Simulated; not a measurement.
The following input was run with an electronic-structure code.

```yaml
crystal:
  lattice:
    - [5.6534302328, 0.0, 0.0]
    - [-2.8267151164, 4.8960142002, 0.0]
    - [0.0, 0.0, 6.7409762]
  atoms:
    - { symbol: "Y", position: [0.3333333333, 0.6666666667, 0.7288689555] }
    - { symbol: "Y", position: [0.6666666667, 0.3333333333, 0.2711310445] }
    - { symbol: "Y", position: [0.0, 0.0, 0.0] }
    - { symbol: "Y", position: [0.0, 0.0, 0.5] }
    - { symbol: In, position: [0.3333333333, 0.6666666667, 0.3101694472] }
    - { symbol: In, position: [0.6666666667, 0.3333333333, 0.6898305528] }
basis:
  ecutwfc: 420
kpoints:
  mp_grid: { grid: [6, 6, 6] }
hamiltonian:
  xc: pbe
scf:
  occupations: { method: gaussian, width: 0.1 }
output:
  forces: true
  stress: true
  eigenvalues: true
  populations: true
```

It can be run as
```bash
dft run input.yaml --threads 1 --pin off --backend cpu --events-out ev --progress --plain --runs-dir out  # memory cap (--max-ram) not shown
```

Method: DFT PBE, scalar-relativistic, plane waves, PAW.

From the run's log, abridged:

```
Pseudopotentials: kind: paw
Pseudopotential: Y, paw, valence charge 11, recommended cutoff 420 eV (normal)
Pseudopotential: In, paw, valence charge 13, recommended cutoff 420 eV (normal)
Functional definition: PBE
Crystal: 6 atoms, lattice volume = 186.585 Å³
Basis set: ecut = 420 eV, 3647 PW (Γ), exchange–correlation on 80×80×96 points (8 copies of the dense FFT grid, shifted against one another)
Bands: 42, of which v1, the nominal top of the filled ones, is band 35 counted from 1 (34 counted from 0)
Symmetry: 12 space group operations
Space group: P-3m1 (ITA 164), of the structure as read, at distance tolerance 5.7e-5 Å
k-points: 34 of 216
Initial density: superposition of atomic densities (neutral atoms: chi_scale 0, normalization atom), corrected by the library's trained network
Initial wavefunctions: pseudopotential atomic-orbital guess
Functional: x = pbe(κ = 0.804, μ = 0.21951497), c = pbe(β = 0.06672455)
SCF iter   1: F=—  HF=-26591.548280 eV  |F-HF|=—  |Δ(HF+E_count)|=         —  Δρ=2.23e-3  dr2=4.11e-2  ethr=1.77e-3  ⟨swp⟩=6.9  Hψ=5370  notcnv=0
SCF iter   2: F=—  HF=-26591.548327 eV  |F-HF|=—  |Δ(HF+E_count)|=   4.61e-5  Δρ=1.19e-3  dr2=9.50e-3  ethr=5.88e-5  ⟨swp⟩=1.9  Hψ=1782  notcnv=0
SCF iter   3: F=—  HF=-26591.547818 eV  |F-HF|=—  |Δ(HF+E_count)|=   5.09e-4  Δρ=3.61e-4  dr2=7.76e-4  ethr=1.36e-5  ⟨swp⟩=2.0  Hψ=1635  notcnv=0
SCF iter   4: F=—  HF=-26591.547732 eV  |F-HF|=—  |Δ(HF+E_count)|=   8.56e-5  Δρ=9.35e-5  dr2=4.31e-5  ethr=1.11e-6  ⟨swp⟩=2.0  Hψ=1678  notcnv=0
SCF iter   5: F=—  HF=-26591.547870 eV  |F-HF|=—  |Δ(HF+E_count)|=   1.38e-4  Δρ=3.23e-5  dr2=2.96e-6  ethr=6.16e-8  ⟨swp⟩=2.1  Hψ=2069  notcnv=0
SCF iter   6: F=—  HF=-26591.547870 eV  |F-HF|=—  |Δ(HF+E_count)|=   2.95e-7  Δρ=9.19e-6  dr2=2.04e-7  ethr=4.23e-9  ⟨swp⟩=2.9  Hψ=2721  notcnv=0
SCF iter   7: F=-26591.547870 eV  HF=-26591.547870 eV  |F-HF|=6.33e-10  |Δ(HF+E_count)|=   6.85e-9  Δρ=2.56e-6  dr2=1.32e-8  ethr=1.43e-10  ⟨swp⟩=7.9  Hψ=5164  notcnv=0
SCF 1 converged in 7 iterations: F = -26591.547870 eV  dr2 = 1.32e-8
SCF converged after 7 iterations
Free energy (F): -26591.547870 eV
Harris-Foulkes:  -26591.547870 eV  (|F-HF|=6.33e-10)
Internal energy: -26591.517472 eV  (E = F + TS)
E sigma→0 (E₀):  -26591.532671 eV
Entropy (-TS):   -0.030398 eV (-5.066 meV/atom)
Fermi energy:    9.402836 eV
--- Per-component energies (eV) ---
  E_band       = -558.793871
  E_kinetic    = 1701.733369
  E_local      = -5006.547214  (includes V_loc(G=0)·N_el)
  E_nonlocal   = 930.498340
  E_hartree    = 1812.325336
  E_xc         = -1122.968388
  E_vxc        = -993.552138  (∫ρ·V_xc dr)
  E_paw        = -19608.305847  (= ΣΔE_a)
  E_vpaw       = -815.575707  (= ΣTr[D̂ρ^β])
  E_aug_tail   = 0.000065  (compensation charges beyond the density's cutoff)
  E_ewald      = -5298.253133
  E_smearing   = -0.030398  (= −TS)
--- Forces (eV/Å), atoms counted from 1 ---
  atom   1  Y      0.00000000     0.00000000     1.80103390
  atom   2  Y      0.00000000     0.00000000    -1.80103390
  atom   3  Y      0.00000000     0.00000000     0.00000000
  atom   4  Y      0.00000000     0.00000000     0.00000000
  atom   5  In     0.00000000     0.00000000    -2.21948059
  atom   6  In     0.00000000     0.00000000     2.21948059
--- Stress (GPa, compression-positive) ---
       -4.807515       0.000000       0.000000
        0.000000      -4.807515       0.000000
        0.000000       0.000000       5.118954
  P = ⅓ Tr σ = -1.4987 GPa (-14.987 kbar)
--- Band table (eV; the first three rows and the last of 34) ---
  k-point 0: bands = ["-33.8774", "-33.6123", "-33.6091", "-33.4019", "-13.9304", "-13.8812", "-13.8812", "-13.6637", "-13.6369", "-13.6274", "-13.6274", "-13.6180", "-13.6180", "-13.3701", "-13.3701", "-13.2831", "-4.6716", "-4.6682", "-4.6222", "-4.6222", "-4.5923", "-4.5923", "-4.5584", "-4.5584", "-4.5432", "-4.5432", "2.6331", "4.7013", "7.2496", "7.5582", "7.5582", "8.5963", "8.7673", "8.7673", "9.1671", "9.1671", "9.4512", "9.4512", "10.2064", "11.3831", "11.3831", "11.7184"]
  k-point 1: bands = ["-33.8772", "-33.6124", "-33.6090", "-33.4022", "-13.9062", "-13.8799", "-13.8799", "-13.6621", "-13.6388", "-13.6367", "-13.6367", "-13.6099", "-13.6099", "-13.3702", "-13.3702", "-13.3110", "-4.6689", "-4.6657", "-4.6214", "-4.6214", "-4.5927", "-4.5927", "-4.5583", "-4.5583", "-4.5433", "-4.5433", "2.7190", "4.5802", "7.2958", "7.5806", "7.5806", "8.5725", "8.5725", "8.6911", "9.2887", "9.2887", "9.5362", "9.5362", "10.1133", "11.2607", "11.4710", "11.4710"]
  k-point 2: bands = ["-33.8766", "-33.6127", "-33.6089", "-33.4027", "-13.8772", "-13.8772", "-13.8501", "-13.6571", "-13.6471", "-13.6471", "-13.6433", "-13.6022", "-13.6022", "-13.3758", "-13.3705", "-13.3705", "-4.6634", "-4.6607", "-4.6196", "-4.6196", "-4.5937", "-4.5937", "-4.5580", "-4.5580", "-4.5435", "-4.5435", "2.9374", "4.2812", "7.4897", "7.6370", "7.6370", "8.3140", "8.3140", "8.7811", "9.4432", "9.4432", "9.6401", "9.6401", "9.8027", "10.9210", "11.7222", "11.7222"]
  k-point 33: bands = ["-33.8757", "-33.6100", "-33.6100", "-33.4051", "-13.8880", "-13.8880", "-13.8320", "-13.6694", "-13.6694", "-13.6418", "-13.6200", "-13.6200", "-13.5946", "-13.3817", "-13.3634", "-13.3634", "-4.6554", "-4.6554", "-4.6253", "-4.6034", "-4.6034", "-4.5877", "-4.5740", "-4.5616", "-4.5616", "-4.5469", "4.2897", "4.2897", "6.8745", "6.8745", "6.9631", "7.5833", "8.8151", "8.8151", "9.6262", "9.8664", "9.8664", "10.0821", "10.3228", "10.3228", "11.0090", "11.1526"]
--- Löwdin populations: 6 sites ---
  site symbol q [e]
     0      Y     10.5689
     1      Y     10.5689
     2      Y     10.5644
     3      Y     10.6190
     4     In     13.7491
     5     In     13.7491
  spilling = 0.002581 (of n_electrons = 70.000000)
```

The calculation finished and met its thresholds.

Time and hardware: the PBE single point behind this (6 atoms in its input) took 32 s on one thread (processor not recorded). The program was a development build.
